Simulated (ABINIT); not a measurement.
SiC (Moissanite 3C):

```
Si C
1.0
     0.00000    2.17900    2.17900
     2.17900    0.00000    2.17900
     2.17900    2.17900    0.00000
Si C
1 1
Direct
  0.00000 0.00000 0.00000
  0.75000 0.75000 0.75000
```

Base run:

| Quantity | Value |
| --- | --- |
| Program | ABINIT 10.8.3 (patched build) |
| Functional | r2SCAN |
| Potentials or basis | unnamed-code NC PBE |
| Cutoff | 1333 eV |
| k mesh | 10 × 10 × 10 |
| Occupations | fermi-dirac, width 0.05 eV |
| Spin | no spin polarisation |

Its results: band gap on the k mesh 1.59 eV, indirect (least direct gap 5.02 eV); pressure 3.8 GPa.

Task: After a change of settings the same cell gave: band gap on the k mesh 1.65 eV, indirect (least direct gap 5.00 eV); pressure 1.8 GPa. Which change was it?
A. functional from r2SCAN to PBE; potentials or basis from unnamed-code NC PBE to PseudoDojo NC SR PBE v0.4 stringent; cutoff from 1333 eV to 1116 eV
B. functional from r2SCAN to OLYP; potentials or basis from unnamed-code NC PBE to JTH PAW PBE v2.0; cutoff from 1333 eV to 544 eV
C. potentials or basis from unnamed-code NC PBE to JTH PAW PBE v2.0; cutoff from 1333 eV to 653 eV; k mesh from 10 × 10 × 10 to 4 × 4 × 4
D. functional from r2SCAN to rPW86PBE; potentials or basis from unnamed-code NC PBE to PseudoDojo NC SR PBE v0.4.1 standard; cutoff from 1333 eV to 1116 eV

Result: C.

Caveats: some runs use coarse meshes; a meta-GGA on potentials with a model core is unreliable (some runs); the potentials were made for another functional, which shifts forces and pressure (some runs); the PAW data sets were made with another functional, which shifts forces and pressure a little (some runs).

Run times: 8 timed runs behind this (inputs of 2 atoms) took 14 s to 12 min of wall time each (median 55 s), on one thread of Arm Neoverse V1. Of these: r2SCAN single point, 14 s; OLYP band structure, 33 s; PBE band structure (2 runs), 55 s each; rPW86PBE band structure, 69 s; r2SCAN band structure, 12 min. Launch command: `abinit run.abi > log 2>&1`. Each time covers all that its run computed. The hosts were shared with other jobs, which can slow a run.
